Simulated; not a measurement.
## NbP$_{2}$ (C2/m)

Level of theory: DFT PBEsol, scalar-relativistic, plane waves, PAW.

Plane waves to 420 eV, a k mesh through Γ of 12×12×6 on the computed 6-atom cell and Gaussian smearing (0.10 eV); no spin polarisation.

The structure is relaxed at this level of theory with its symmetry kept. Whether it is the stable form of this composition wasn't checked.

```cif
data_structure
_symmetry_space_group_name_H-M 'C2/m'
_symmetry_Int_Tables_number 12
_cell_length_a 8.8181
_cell_length_b 3.2404
_cell_length_c 7.4949
_cell_angle_alpha 90.000
_cell_angle_beta 118.935
_cell_angle_gamma 90.000
_cell_volume 187.43
loop_
_atom_site_label
_atom_site_type_symbol
_atom_site_symmetry_multiplicity
_atom_site_Wyckoff_symbol
_atom_site_fract_x
_atom_site_fract_y
_atom_site_fract_z
_atom_site_occupancy
Nb1 Nb 4 i 0.34074 0.50000 0.79995 1
P1 P 4 i 0.09721 0.50000 0.89865 1
P2 P 4 i 0.13438 0.00000 0.52592 1
```

```json
{
  "Space group": "C2/m (No. 12)",
  "Volume per atom": "15.62 Å³",
  "Formation energy from the elements' standard states (uncorrected)": "-0.800 eV/atom",
  "Kohn–Sham band gap": "none (metal)",
  "Density of states at the Fermi level": "0.19 states/eV per cell (so small that it hangs on the mesh: a semimetal, or crossings between mesh points)",
  "Löwdin character within 0.5 eV of the Fermi level": "Nb 4d 61 %, P 3p 33 %",
  "Bader charges (e)": "Nb (2 in the cell) 1.28, P (2 in the cell) -0.79, P (2 in the cell) -0.48"
}
```

Cost: 3 timed runs behind this took 1 s to 3.6 min of wall time each, on 1 to 4 threads of Intel Xeon Platinum 8375C (Ice Lake), where recorded. Among them: PBEsol single point, 3.6 min on one thread. Launch command of the longest: `dft run input.yaml --threads 1 --pin off --max-ram 2560MiB --backend cpu --events-out ev --progress --plain --runs-dir out`. Some hosts were shared, and the program was a development build.
